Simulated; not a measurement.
# NiTe (P6_3/mmc): one cell under locks on the spin (series 2)

What does it cost to force the spins of NiTe (P6_3/mmc) into other sizes and orders? Cell and atoms stay fixed.

Computed with an electronic-structure code (DFT PBEsol+U (U_eff = 2 eV on Ni d), plane waves, PAW, unless a step's input says otherwise).

2 further runs of the same task are left out: 2 that didn't finish.

**1. The system as given**

It takes space group P6_3/mmc (No. 194, hexagonal). Conventional cell: a = 3.957 Å, b = 3.957 Å, c = 5.354 Å, α = 90.00°, β = 90.00°, γ = 120.00°. Ni (site symmetry -3m) is surrounded by 6 Te at 2.65 Å and 2 Ni at 2.68 Å. Around Te (site symmetry -6m2) lie 6 Ni at 2.65 Å.

As a file:

```
CELL_PARAMETERS angstrom
3.95700 0.00000 0.00000
-1.97850 3.42686 0.00000
0.00000 0.00000 5.35400
ATOMIC_POSITIONS crystal
Ni 0.00000 0.00000 0.00000
Ni 0.00000 0.00000 0.50000
Te 0.33333 0.66667 0.25000
Te 0.66667 0.33333 0.75000
```

The runs: total moment locked, 1.00 μB per cell; total moment locked, 3.00 μB per cell; site moments held (series factor 0.6; the input gives the size); ferromagnetic start, free, default search; total moment held at first, then free, 2.00 μB per cell; antiferromagnetic start, free.

An earlier series on this cell reached its lowest free state from «ferrimagnetic site moments held at first, then free», perhaps among other starts.

**2. Total moment locked, 1.00 μB per cell**

input.yaml

```yaml
crystal:
  lattice:
    - [3.95699875, 0.0, 0.0]
    - [-1.97849938, 3.42686144, 0.0]
    - [0.0, 0.0, 5.35399979]
  atoms:
    - { symbol: Ni, position: [0.0, 0.0, 0.0], spin: 0.5 }
    - { symbol: Ni, position: [0.0, 0.0, 0.5], spin: 0.5 }
    - { symbol: Te, position: [0.3333333333, 0.6666666667, 0.25] }
    - { symbol: Te, position: [0.6666666667, 0.3333333333, 0.75] }
basis:
  ecutwfc: 420
  ecutrho_ratio: 4
kpoints:
  mp_grid: { grid: [6, 6, 4] }
hamiltonian:
  xc: pbesol
  hubbard:
    sites: [{ site: 0, l: d, u_eff: 2.0 }, { site: 1, l: d, u_eff: 2.0 }]
scf:
  occupations: { method: gaussian, width: 0.05 }
  lower_state_search: "off"
  max_iter: 150
output:
  forces: true
  stress: true
  eigenvalues: true
  populations: true
  hubbard: { sites: [{ site: 0, l: d }, { site: 1, l: d }] }
magnetization:
  spin_polarized: true
  initial_magnetization: 1.0
  spin_locking: { lock_magnetization: hard }
```

The lock stays on to the end, so the result is a constrained state.

Launch:

```sh
$ dft run input.yaml --threads 2 --pin off --max-ram 3072MiB --backend cpu --events-out ev --progress --plain --runs-dir out
```

The program printed, cut to the lines that bear on the results:

```text
Warning: output.stress: scf.convergence.dr2_threshold = 1e-7 eV (the SCF's general default) is looser than the 4e-10 eV advised for a printed stress (1e-10 eV for each atom of the cell: 4). What an SCF threshold leaves in a stress goes as its square root, and in the free energy as the [...]
Warning: RAYON_NUM_THREADS=2 ignored (pool sized by the plan → 2); use --threads N
Ni: projections on atomic orbitals take those of the free atom [Ne] 3s2 3p6 3d8 4s2, of charge +0.00 (hamiltonian.pseudopotentials.projection_atoms); the dataset's partial waves leave at most 1.6e-6 of an orbital's norm unspanned inside its sphere
Te: projections on atomic orbitals take those of the free atom [Kr] 4d10 5s2 5p4, of charge +0.00 (hamiltonian.pseudopotentials.projection_atoms); the dataset's partial waves leave at most 7.8e-6 of an orbital's norm unspanned inside its sphere
[...]
     0     Ni     17.6726     0.3188
     1     Ni     17.6726     0.3188
     2     Te     16.0552     0.1752
     3     Te     16.0552     0.1752
  spilling = 0.008007 (of n_electrons = 68.000000)
--- Occupation matrices: 2 shells (run DFT+U table (all-electron-ortho-atomic); ε = 9.02e-4) ---
  Ni0 d_3D: site group D3d (-3m)
  Ni0 d_3D up     Tr n = 4.6544  λ = 0.887 0.887 0.947 0.967 0.967  [2× xz 0.29 Eg(1.00) | z2 1.00 A1g(1.00) | 2× x2-y2 0.29 Eg(1.00)]
  Ni0 d_3D dn     Tr n = 4.3422  λ = 0.758 0.758 0.920 0.953 0.953  [2× xz 0.28 Eg(1.00) | z2 1.00 A1g(1.00) | 2× x2-y2 0.28 Eg(1.00)]
  Ni1 d_3D: site group D3d (-3m)
  Ni1 d_3D up     Tr n = 4.6544  λ = 0.887 0.887 0.947 0.967 0.967  [2× xz 0.29 Eg(1.00) | z2 1.00 A1g(1.00) | 2× x2-y2 0.29 Eg(1.00)]
  Ni1 d_3D dn     Tr n = 4.3422  λ = 0.758 0.758 0.920 0.953 0.953  [2× xz 0.28 Eg(1.00) | z2 1.00 A1g(1.00) | 2× x2-y2 0.28 Eg(1.00)]
  Tr n, λ and their labels are of the run-group-symmetrised matrices; stabiliser: 24 of 48 elements of G0×{1,Θ} (closed), max defect 3.4e-15 at τ = 1.9e-4
```

Wall time 6.7 s (2 threads of Arm Neoverse V1, shared host); peak memory 0.46 GiB.

It ends with no gap, pressure -2.4 GPa, moments in spheres Ni 0.35; Te 0.08 μB, largest force component 0.00 eV/Å, 24 symmetry operations imposed.

The shells' filling, with natural orbitals sorted by occupation:

| shell | channel | electrons | over 0.8 | 0.2 to 0.8 | under 0.2 |
| --- | --- | --- | --- | --- | --- |
| Ni 3d (atom 1) | up | 4.65 | 5 | 0 | 0 |
| Ni 3d (atom 1) | down | 4.34 | 3 | 2 | 0 |

**3. Total moment locked, 3.00 μB per cell**

input.yaml

```yaml
crystal:
  lattice:
    - [3.95699875, 0.0, 0.0]
    - [-1.97849938, 3.42686144, 0.0]
    - [0.0, 0.0, 5.35399979]
  atoms:
    - { symbol: Ni, position: [0.0, 0.0, 0.0], spin: 1.5 }
    - { symbol: Ni, position: [0.0, 0.0, 0.5], spin: 1.5 }
    - { symbol: Te, position: [0.3333333333, 0.6666666667, 0.25] }
    - { symbol: Te, position: [0.6666666667, 0.3333333333, 0.75] }
basis:
  ecutwfc: 420
  ecutrho_ratio: 4
kpoints:
  mp_grid: { grid: [6, 6, 4] }
hamiltonian:
  xc: pbesol
  hubbard:
    sites:
      - { site: 0, l: d, u_eff: 2.0, starting_ns: [{ spin: up, occupation_matrix: s0up }, { spin: down, occupation_matrix: s0down }] }
      - { site: 1, l: d, u_eff: 2.0, starting_ns: [{ spin: up, occupation_matrix: s1up }, { spin: down, occupation_matrix: s1down }] }
    occupation_matrices:
      s0up:
        matrix:
          - [0.97, 0.0, 0.0, 0.0, 0.0]
          - [0.0, 0.97, 0.0, 0.0, 0.0]
          - [0.0, 0.0, 0.97, 0.0, 0.0]
          - [0.0, 0.0, 0.0, 0.97, 0.0]
          - [0.0, 0.0, 0.0, 0.0, 0.97]
      s0down:
        matrix:
          - [0.97, 0.0, 0.0, 0.0, 0.0]
          - [0.0, 0.42266, 0.0, 0.0, -0.46946]
          - [0.0, 0.0, 0.42398, -0.46966, 0.0]
          - [0.0, 0.0, -0.46966, 0.56602, 0.0]
          - [0.0, -0.46946, 0.0, 0.0, 0.56734]
      s1up:
        matrix:
          - [0.97, 0.0, 0.0, 0.0, 0.0]
          - [0.0, 0.97, 0.0, 0.0, 0.0]
          - [0.0, 0.0, 0.97, 0.0, 0.0]
          - [0.0, 0.0, 0.0, 0.97, 0.0]
          - [0.0, 0.0, 0.0, 0.0, 0.97]
      s1down:
        matrix:
          - [0.97, 0.0, 0.0, 0.0, 0.0]
          - [0.0, 0.42266, 0.0, 0.0, 0.46946]
          - [0.0, 0.0, 0.42398, 0.46966, 0.0]
          - [0.0, 0.0, 0.46966, 0.56602, 0.0]
          - [0.0, 0.46946, 0.0, 0.0, 0.56734]
    ns_hold: { iters: 8 }
scf:
  occupations: { method: gaussian, width: 0.05 }
  lower_state_search: "off"
  max_iter: 150
output:
  forces: true
  stress: true
  eigenvalues: true
  populations: true
  hubbard: { sites: [{ site: 0, l: d }, { site: 1, l: d }] }
magnetization:
  spin_polarized: true
  initial_magnetization: 3.0
  spin_locking: { lock_magnetization: hard }
```

The typed matrices put 0.97 on the chosen orbitals and 0.02 on the others, and are held for 8 cycles. The lock stays on to the end, so the result is a constrained state.

Launch:

```sh
$ dft run input.yaml --threads 2 --pin off --max-ram 3072MiB --backend cpu --events-out ev --progress --plain --runs-dir out
```

The program printed, cut to the lines that bear on the results:

```text
Warning: crystal.symmetry: narrowed to the stabiliser of the occupation matrices — unitary ops 24 → 8; lowered by the specified shells (site 0, l: d), (site 1, l: d); largest admitted image defect 2.1e-9, smallest excluded 9.9e-4 — at a rounding scale rather than a splitting's, so [...]
Warning: output.stress: scf.convergence.dr2_threshold = 1e-7 eV (the SCF's general default) is looser than the 4e-10 eV advised for a printed stress (1e-10 eV for each atom of the cell: 4). What an SCF threshold leaves in a stress goes as its square root, and in the free energy as the [...]
Warning: RAYON_NUM_THREADS=2 ignored (pool sized by the plan → 2); use --threads N
[...]
  specified occupation → Ni0 d_3D dn: matrix, ‖Δ‖_F = 0.8358, Tr Δ = -1.0529, displaced = 0.6488, d_λ = 0.8358; orbital distance = 0.0061
  Ni1 d_3D: site group D3d (-3m)
  Ni1 d_3D up     Tr n = 4.8667  λ = 0.966 0.966 0.972 0.981 0.981  [3× z2 0.33 Eg(0.67) | 2× xy 0.29 Eg(1.00)]
  Ni1 d_3D dn     Tr n = 4.0029  λ = 0.608 0.608 0.885 0.951 0.951  [2× xz 0.29 Eg(1.00) | z2 1.00 A1g(1.00) | 2× xy 0.29 Eg(1.00)]
  specified occupation → Ni1 d_3D up: matrix, ‖Δ‖_F = 0.0169, Tr Δ = -0.0167, displaced = 0.0161, d_λ = 0.0169; orbital distance = 0.0000
  specified occupation → Ni1 d_3D dn: matrix, ‖Δ‖_F = 0.8358, Tr Δ = -1.0529, displaced = 0.6488, d_λ = 0.8358; orbital distance = 0.0061
  Tr n, λ and their labels are of the run-group-symmetrised matrices; stabiliser: 24 of 48 elements of G0×{1,Θ} (closed), max defect 2.4e-7 at τ = 1.6e-3
```

Wall time 21 s (2 threads of Arm Neoverse V1, shared host); peak memory 0.53 GiB.

It ends with no gap, pressure 3.5 GPa, moments in spheres Ni 0.96; Te 0.29 μB, largest force component 0.00 eV/Å, 8 symmetry operations imposed.

The shells' filling, with natural orbitals sorted by occupation:

| shell | channel | electrons | over 0.8 | 0.2 to 0.8 | under 0.2 |
| --- | --- | --- | --- | --- | --- |
| Ni 3d (atom 1) | up | 4.87 | 5 | 0 | 0 |
| Ni 3d (atom 1) | down | 4.00 | 3 | 2 | 0 |

[end of part 1 of 3]
